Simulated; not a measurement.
Runs of the program on AlIr. Symmetry: Pm-3m, No. 221, cubic system. Conventional cell: a = 2.995 Å, b = 2.995 Å, c = 2.995 Å, α = 90.00°, β = 90.00°, γ = 90.00°. Ir (site symmetry m-3m) is surrounded by 8 Al at 2.59 Å. Al (site symmetry m-3m) is surrounded by 8 Ir at 2.59 Å. The cell comes from a database or a generator and needn't be the stable form of this composition.

| task | level | potentials or basis | spin | cell | k mesh | cutoff (eV) | basis error allowed | pressure (GPa) | V0 of scaled cells (Å³/atom) | relaxed volume (Å³/atom) | B0 (GPa) |
| --- | --- | --- | --- | --- | --- | --- | --- | --- | --- | --- | --- |
| equation of state | LDA | all-electron LAPW, scalar-relativistic | off | as given | 9 × 9 × 9 | - | 0.001 eV/atom | - | 13.08 | - | 258 |
| relaxation of cell and atoms | BLYP+D3(BJ) | all-electron LAPW, scalar-relativistic | off | relaxed | 9 × 9 × 9 | - | 0.001 eV/atom | 0.0 | - | (b) | - |
| band structure | LDA | all-electron LAPW, scalar-relativistic | off | as given | 9 × 9 × 9 | 247 | 0.001 eV/atom | -6.4 | - | - | - |
| relaxation of cell and atoms | BLYP+D4 | all-electron LAPW, scalar-relativistic | off | relaxed | 9 × 9 × 9 | - | 0.001 eV/atom | 0.0 | - | 13.29 | - |
| equation of state | PBEsol | all-electron LAPW, scalar-relativistic | off | as given | 9 × 9 × 9 | - | 0.0005 eV/atom | - | 13.34 | - | 246 |
| band structure | PBEsol | all-electron LAPW, scalar-relativistic | off | as given | 9 × 9 × 9 | 247 | 0.001 eV/atom | -1.5 | - | - | - |
| band structure | PBEsol | all-electron LAPW, relativistic spinors | SOC, no magnetisation | as given | 7 × 7 × 7 | 247 | 0.001 eV/atom | -1.5 | - | - | - |
| relaxation of cell and atoms | BLYP | all-electron LAPW, scalar-relativistic | off | relaxed | 9 × 9 × 9 | - | 0.001 eV/atom | 0.0 | - | (a) | - |
| equation of state | PBEsol | all-electron LAPW, scalar-relativistic | off | as given | 9 × 9 × 9 | - | 0.001 eV/atom | - | 13.34 | - | 246 |
| band structure | PBEsol | all-electron LAPW, scalar-relativistic | off | as given | 7 × 7 × 7 | 247 | 0.001 eV/atom | -1.5 | - | - | - |

Alike in all rows: smearing fermi-dirac 0.05 eV.

Fill in the values left out.

(a) 14.20; (b) 13.20.

Caveats: the k mesh is thin for a metal, which can move the energy by tens of meV per atom (some runs).

Not every run made on this cell is shown here.

Timing: 10 timed runs behind this (inputs of 2 atoms) needed 11 s to 1.8 min of wall time each (median 26 s), on one thread of various Arm Neoverse and Intel Xeon processors. For example: PBEsol band structure (2 runs), 11 to 23 s each; BLYP+D4 cell relaxation, 22 s; BLYP+D3(BJ) cell relaxation, 24 s; BLYP cell relaxation, 27 s; PBEsol equation of state (2 runs), 68 s each; PBEsol band structure with spin-orbit coupling, 1.8 min. Launch command of the longest: `dft run input.yaml --threads 1 --pin off --max-ram 3072MiB --backend cpu --events-out ev --progress --plain --runs-dir out`. Each time covers all that its run computed. The hosts were shared, so the times are rough. The program was a development build.
